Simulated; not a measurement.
Crystal: CuO.

```xyz
2
Lattice="0.0000 2.1166 2.1166 2.1166 0.0000 2.1166 2.1166 2.1166 0.0000" Properties=species:S:1:pos:R:3 pbc="T T T"
Cu    1.9814    1.9843    0.1219
O     2.2518    2.2488    1.9946
```

The cell comes from a database or a generator and needn't be the stable form of this composition.

Base run:

* Program: an electronic-structure code
* Functional: LDA
* Potentials or basis: built-in PAW
* Cutoff: 420 eV
* Density cutoff: 1680 eV
* k mesh: 11 × 11 × 11
* Occupations: fermi-dirac, width 0.05 eV
* Spin: no spin polarisation

Its results: band gap on the k mesh none (metal or under the smearing width); pressure 1.5 GPa; largest force 0.595 eV/Å.

Problem. After a change of settings the same cell gave: band gap on the k mesh none (metal or under the smearing width); pressure 3.8 GPa; largest force 0.894 eV/Å. Which change was it?
A. functional from LDA to r2SCAN; cutoff from 420 eV to 500 eV; density cutoff from 1680 eV to 2000 eV; hubbard terms from none to Cu d U = 4.5 eV; hubbard projectors from none to ortho-atomic (the default)
B. functional from LDA to r2SCAN; cutoff from 420 eV to 500 eV; density cutoff from 1680 eV to 2000 eV
C. functional from LDA to PBEsol
D. hubbard terms from none to Cu d U = 4.5 eV; hubbard projectors from none to ortho-atomic (the default)

Solution. D.

Caveats: an odd number of electrons without spin polarisation forces a metal; a magnetic or distorted state may lie lower; the run has no spin polarisation; the PAW data sets come from PBE, with cores solved anew for the run's functional, which leaves a small shift of forces and pressure; semilocal functionals often make such compounds metallic where correlation or magnetic order opens a gap, which also shifts bond lengths (some runs); U without spin polarisation on a metal has little footing (some runs).

Not every run made on this cell is shown here.

Run times: 9 timed runs behind this (inputs of 2 atoms) needed 19 to 41 s of wall time each (median 25 s), on 2 threads of Arm Neoverse V1 or Arm Neoverse V2. Of these: PBEsol band structure, 19 s; PBEsol+U band structure (2 runs), 19 to 25 s each; LDA+U band structure (2 runs), 23 to 25 s each; r2SCAN band structure, 29 s; r2SCAN+U band structure, 41 s. Launch command: `dft run input.yaml --threads 2 --pin off --max-ram 5632MiB --backend cpu --events-out ev --progress --plain --runs-dir out`. This isn't a like-for-like benchmark. The hosts were shared, so the times are rough. The program was a development build.
